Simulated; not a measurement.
Structures of PNO: which is lowest?

Plane-wave DFT with scalar-relativistic PAW potentials, cutoff 420 eV, Γ-centred meshes chosen by cell and gap, Gaussian smearing with energies taken to zero width. Every cell was relaxed (cell and atoms) in a run of its own, within the symmetry of its start. Functional: PBE.

Relaxed structures (starts from databases or built by putting these elements on another compound's sites):
A. Cc, 6 atoms in the computed cell, a = 6.667 Å, b = 6.676 Å, c = 4.683 Å, β = 131.2°; sites (symmetry × multiplicity) P 1 × 4, N 1 × 4, O 1 × 4; start: database
B. I2_12_12_1, 6 atoms in the computed cell, a = 4.540 Å, b = 4.853 Å, c = 7.072 Å; sites (symmetry × multiplicity) P ..2 × 4, N 2.. × 4, O .2. × 4; start: database

Task: Rank them by energy. Could pressure change the order?

Result:
| structure | group | E − E(lowest) (meV/atom) | V (Å³/atom) | gap on mesh (eV) |
| --- | --- | --- | --- | --- |
| B | I2_12_12_1 | 0.0 | 12.98 | 5.05 |
| A | Cc | 0.9 | 13.07 | 5.08 |

B and A are level within the 2 meV/atom that separate runs leave open. The two lowest differ in volume by under 3 %, too little for a first-order estimate of what pressure does to that pair (other pairs aren't weighed here). Other structures may lie lower than all of these, and vibrations aren't counted.

Of two timed runs behind this (PBE cell relaxation; inputs of 6 atoms), the shorter took 60 s of wall time and the longer 2.6 min, on 4 threads of Arm Neoverse V1 or Intel Xeon at 2.5 GHz (Skylake/Cascade Lake). The hosts were shared with other jobs. The program was a development build.
